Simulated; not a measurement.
Input, command and steps of a relaxation.

```yaml
crystal:
  lattice:
    - [3.8790298904, 0.0, 0.0]
    - [-1.9395149452, 3.3593384271, 0.0]
    - [0.0, 0.0, 20.0399469252]
  atoms:
    - { symbol: In, position: [0.3333333333, 0.6666666667, 0.1648208254] }
    - { symbol: In, position: [0.0, 0.0, 0.4981541587] }
    - { symbol: In, position: [0.6666666667, 0.3333333333, 0.831487492] }
    - { symbol: Ga, position: [0.6666666667, 0.3333333333, 0.3327474291] }
    - { symbol: Ga, position: [0.3333333333, 0.6666666667, 0.6660807624] }
    - { symbol: Ga, position: [0.0, 0.0, 0.9994140958] }
    - { symbol: P, position: [0.6666666667, 0.3333333333, 0.2150149737] }
    - { symbol: P, position: [0.3333333333, 0.6666666667, 0.0374177718] }
    - { symbol: P, position: [0.3333333333, 0.6666666667, 0.548348307] }
    - { symbol: P, position: [0.0, 0.0, 0.3707511052] }
    - { symbol: P, position: [0.0, 0.0, 0.8816816403] }
    - { symbol: P, position: [0.6666666667, 0.3333333333, 0.7040844385] }
basis:
  ecutwfc: 420
kpoints:
  mp_grid: { grid: [12, 12, 2] }
hamiltonian:
  xc: pbesol
scf:
  occupations: { method: gaussian, width: 0.02 }
output:
  forces: true
  stress: true
  eigenvalues: true
relax:
  adjacent_minimum: "off"
  f_tol: 0.008
  max_steps: 40
  cell: { stress_tol: 0.015, fix: [a, b, gamma] }
```

```bash
dft run input.yaml --threads 1 --pin off --max-ram 2560MiB --backend cpu --events-out ev --progress --plain --runs-dir out
```

Level of theory: DFT PBEsol, scalar-relativistic, plane waves, PAW.

Of 5 frames 4 are shown, positions in Å and forces in eV/Å; the SCF threshold varies from step to step. Steps run on the plane waves of an earlier cell, with a Pulay correction in the pressure. The basis is chosen afresh for the last frame, the zero of the energies, and at times for earlier ones too; energy and pressure step there, also at an unchanged geometry.

```xyz
12
Lattice="3.8790 0.0000 0.0000 -1.9395 3.3593 0.0000 0.0000 0.0000 20.0399" Properties=species:S:1:pos:R:3:forces:R:3 pbc="T T T" step=1 free_energy_over_end_meV_per_atom=0.91 pressure_GPa=3.42
In    0.0000    2.2396    3.3030    0.0000    0.0000   -0.2138
In    0.0000    0.0000    9.9830    0.0000    0.0000   -0.2138
In    1.9395    1.1198   16.6630    0.0000    0.0000   -0.2138
Ga    1.9395    1.1198    6.6682    0.0000    0.0000   -0.1449
Ga    0.0000    2.2396   13.3482    0.0000    0.0000   -0.1449
Ga    0.0000    0.0000   20.0282    0.0000    0.0000   -0.1449
P     1.9395    1.1198    4.3089    0.0000    0.0000    0.2190
P     0.0000    2.2396    0.7499    0.0000    0.0000    0.1397
P     0.0000    2.2396   10.9889    0.0000    0.0000    0.2190
P     0.0000    0.0000    7.4298    0.0000    0.0000    0.1397
P     0.0000    0.0000   17.6689    0.0000    0.0000    0.2190
P     1.9395    1.1198   14.1098    0.0000    0.0000    0.1397
12
Lattice="3.8790 0.0000 0.0000 -1.9395 3.3593 0.0000 0.0000 0.0000 20.0171" Properties=species:S:1:pos:R:3:forces:R:3 pbc="T T T" step=2 free_energy_over_end_meV_per_atom=0.10 pressure_GPa=3.39
In    0.0000    2.2396    3.2856    0.0000    0.0000    0.0179
In    0.0000    0.0000    9.9580    0.0000    0.0000    0.0179
In    1.9395    1.1198   16.6303    0.0000    0.0000    0.0179
Ga    1.9395    1.1198    6.6604    0.0000    0.0000   -0.0931
Ga    0.0000    2.2396   13.3328    0.0000    0.0000   -0.0931
Ga    0.0000    0.0000   20.0051    0.0000    0.0000   -0.0931
P     1.9395    1.1198    4.3115    0.0000    0.0000    0.0682
P     0.0000    2.2396    0.7554    0.0000    0.0000    0.0070
P     0.0000    2.2396   10.9838    0.0000    0.0000    0.0682
P     0.0000    0.0000    7.4277    0.0000    0.0000    0.0070
P     0.0000    0.0000   17.6562    0.0000    0.0000    0.0682
P     1.9395    1.1198   14.1001    0.0000    0.0000    0.0070
12
Lattice="3.8790 0.0000 0.0000 -1.9395 3.3593 0.0000 0.0000 0.0000 20.0112" Properties=species:S:1:pos:R:3:forces:R:3 pbc="T T T" step=3 free_energy_over_end_meV_per_atom=0.01 pressure_GPa=3.42
In    0.0000    2.2396    3.2879    0.0000    0.0000   -0.0137
In    0.0000    0.0000    9.9583    0.0000    0.0000   -0.0137
In    1.9395    1.1198   16.6287    0.0000    0.0000   -0.0137
Ga    1.9395    1.1198    6.6506    0.0000    0.0000    0.0361
Ga    0.0000    2.2396   13.3210    0.0000    0.0000    0.0361
Ga    0.0000    0.0000   19.9914    0.0000    0.0000    0.0361
P     1.9395    1.1198    4.3149    0.0000    0.0000   -0.0274
P     0.0000    2.2396    0.7550    0.0000    0.0000    0.0050
P     0.0000    2.2396   10.9853    0.0000    0.0000   -0.0274
P     0.0000    0.0000    7.4254    0.0000    0.0000    0.0050
P     0.0000    0.0000   17.6557    0.0000    0.0000   -0.0274
P     1.9395    1.1198   14.0958    0.0000    0.0000    0.0050
12
Lattice="3.8790 0.0000 0.0000 -1.9395 3.3593 0.0000 0.0000 0.0000 20.0136" Properties=species:S:1:pos:R:3:forces:R:3 pbc="T T T" step=5 free_energy_over_end_meV_per_atom=0.00 pressure_GPa=3.41
In    0.0000    2.2396    3.2871    0.0000    0.0000    0.0001
In    0.0000    0.0000    9.9583    0.0000    0.0000    0.0001
In    1.9395    1.1198   16.6295    0.0000    0.0000    0.0001
Ga    1.9395    1.1198    6.6536    0.0000    0.0000   -0.0002
Ga    0.0000    2.2396   13.3248    0.0000    0.0000   -0.0002
Ga    0.0000    0.0000   19.9960    0.0000    0.0000   -0.0002
P     1.9395    1.1198    4.3140    0.0000    0.0000    0.0011
P     0.0000    2.2396    0.7556    0.0000    0.0000   -0.0010
P     0.0000    2.2396   10.9852    0.0000    0.0000    0.0011
P     0.0000    0.0000    7.4268    0.0000    0.0000   -0.0010
P     0.0000    0.0000   17.6564    0.0000    0.0000    0.0011
P     1.9395    1.1198   14.0980    0.0000    0.0000   -0.0010
```

It took 120 s on 1 thread of AMD EPYC 9R45 96-Core Processor (Zen 5), with other jobs on the host, peak memory 0.84 GiB.